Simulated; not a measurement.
**Relaxing Ni3Sb**

Method: DFT PBE, scalar-relativistic, plane waves, PAW. Cutoff 420 eV, Γ-centred k mesh, Gaussian smearing, no spin polarisation in the final step.

The start is a database structure of Ni3Sb, space group Fm-3m (No. 225).

```
CELL_PARAMETERS angstrom
0.00000 2.93205 2.93205
2.93205 0.00000 2.93205
2.93205 2.93205 0.00000
ATOMIC_POSITIONS crystal
Ni 0.50000 0.50000 0.50000
Ni 0.25000 0.25000 0.25000
Ni 0.75000 0.75000 0.75000
Sb 0.00000 0.00000 0.00000
```

Steps on the 6×6×6 mesh (4 atoms). 4 of 4 steps are shown, and the free energy counts from the last. Trial steps that were taken back and renewals of the plane-wave basis can be among the rows.

```csv
step,ΔF (meV/atom),V (Å³/atom),P (GPa)
1,9.3,12.60,6.60
2,0.4,12.99,1.01
3,0.2,13.07,0.07
4,0.0,13.07,0.04
```

A final relaxation ran on a 14×14×14 mesh. The relaxed crystal, Fm-3m (No. 225):

```
Ni Sb
1.0
     0.00000    2.96803    2.96803
     2.96803    0.00000    2.96803
     2.96803    2.96803    0.00000
Ni Sb
3 1
Cartesian
  2.9680 2.9680 2.9680
  1.4840 1.4840 1.4840
  4.4520 4.4520 4.4520
  0.0000 0.0000 0.0000
```

```json
{
 "Volume per atom": "13.07 Å³",
 "Density": "9.46 g/cm³",
 "Energy over the elements": "-0.09 eV/atom",
 "Gap on the 14×14×14 mesh": "0 eV (a metal)"
}
```

Formation energies are uncorrected and refer to the elements' standard structures at the same level.

The final run used a 14×14×14 mesh on its 4-atom cell and 0.10 eV smearing. For metals, differences of a few meV/atom aren't resolved. Spin–orbit coupling is left out.

A structure relaxed within its symmetry needn't be a true minimum.

Cost: 3 runs of about 0.87 core-minutes in all, on Arm Neoverse V2 (shared hosts).